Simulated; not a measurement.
**Fe2C**

Method: r²SCAN, scalar-relativistic; collinear spin; PAW, 500 eV, Γ-centred 8×6×10 mesh, 0.05 eV Gaussian smearing. The datasets are the program's generated set soft_2.

```yaml
crystal:
  lattice:
    - [4.21774, 0.00000, 0.00000]
    - [0.00000, 4.81858, 0.00000]
    - [0.00000, 0.00000, 2.79521]
  atoms:
    - { symbol: Fe, position: [0.24939, 0.65838, 0.00000] }
    - { symbol: Fe, position: [0.75061, 0.34162, 0.00000] }
    - { symbol: Fe, position: [0.25061, 0.15838, 0.50000] }
    - { symbol: Fe, position: [0.74939, 0.84162, 0.50000] }
    - { symbol: C, position: [0.00000, 0.00000, 0.00000] }
    - { symbol: C, position: [0.50000, 0.50000, 0.50000] }
```

The chain of runs began from a cell from COD that may be a prediction, expanded in volume.

The geometry is fixed. Moments are started on Fe in several ways. Signs follow the order of those atoms.

The starts:
- ferromagnetic
- no spin polarisation
- antiferromagnetic in the cell, signs ++--
- antiferromagnetic in the cell, signs +-+-
- antiferromagnetic in the cell, signs +--+
- small parallel moments

**Question.** Which start ends lowest, and how far above it lies the solution without spin polarisation?

**Answer.** Lowest, alike within 0.5 meV/atom: ferromagnetic; small parallel moments (which grew into the full parallel moments). Without spin polarisation the energy is 430 meV/atom higher.

| start | largest typed moment (μB) | ΔE (meV/atom) | gap on the mesh (eV) | P (GPa) | final spin moments (μB) |
| --- | --- | --- | --- | --- | --- |
| ferromagnetic | 2.15 | 0.0 | metal | 0.0 | Fe 1.94; C -0.16 |
| no spin polarisation | 0.00 | 430.0 | metal | -16.0 | none |
| antiferromagnetic in the cell, signs ++-- | 2.50 | 62.1 | metal | 8.3 | Fe 2.07, -2.07 |
| antiferromagnetic in the cell, signs +-+- | 2.50 | 85.8 | metal | 6.2 | Fe 1.92, -1.92 |
| antiferromagnetic in the cell, signs +--+ | 2.50 | 87.4 | metal | 7.1 | Fe 1.98, -1.98 |
| small parallel moments | 0.50 | 0.0 | metal | 0.0 | Fe 1.94; C -0.16 |

The program noted a lower state or an instability beside: antiferromagnetic in the cell, signs +-+-. The lower rows of the table may be what it saw.

The atoms aren't at rest in: no spin polarisation (forces up to 0.32 eV/Å); antiferromagnetic in the cell, signs ++-- (forces up to 0.52 eV/Å); antiferromagnetic in the cell, signs +-+- (forces up to 0.60 eV/Å); antiferromagnetic in the cell, signs +--+ (forces up to 0.50 eV/Å), so relaxing would lower these rows.

The cell was relaxed in the state of the first row, and its shape doesn't suit: antiferromagnetic in the cell, signs ++-- (uneven stress of 6.9 GPa); antiferromagnetic in the cell, signs +-+- (uneven stress of 2.0 GPa); antiferromagnetic in the cell, signs +--+ (uneven stress of 4.4 GPa).

r²SCAN tends to overstate moments and magnetic energies in metals.

Without spin polarisation the pressure is 16.0 GPa lower than in the lowest state, so the magnetic solution wants the larger cell.

Only orders that fit these small cells were tried, so the real crystal's order may be another.

Site moments are of spin, integrated over atomic spheres.

The open shells may stand above their lowest state.

Fe2C comes out as a ferromagnetic metal, and forming the Fe moments matters far more to the energy than aligning them. Every antiparallel arrangement keeps moments close in size to the ferromagnetic ones and costs much less than removing spin polarisation altogether. This fits Stoner-type exchange splitting of narrow, partly filled Fe 3d bands, which lowers the energy whatever the relative orientation. The small opposing moment on carbon is typical of covalent Fe 3d–C 2p mixing, an induced polarisation rather than an independent local moment.

Exchange splitting moves electrons into majority-spin states of more antibonding character, which weakens the metallic bonding and accounts for the pull towards a smaller cell once the moments vanish. Moment size alone doesn't set the pressure, however: the antiparallel states push outwards although their Fe moments are similar, which suggests that the spin arrangement also alters the d-band bonding. The energy differences between orders don't by themselves give a Curie temperature, since spin excitations in an itinerant magnet needn't follow a few collinear reversals.

Run times: 7 of the runs behind this (inputs of 6 atoms) took 9.9 to 90 s of wall time each (median 79 s), on 4 threads of Arm Neoverse V2. Of these: r2SCAN single point (5 runs), 9.9 to 82 s each; r2SCAN fixed-volume relaxation, 90 s. Launch command: `dft run input.yaml --threads 4 --pin off --max-ram 7168MiB --backend cpu --events-out ev --progress --plain --runs-dir out`. This isn't a like-for-like benchmark. The hosts were shared, and the program was a development build.
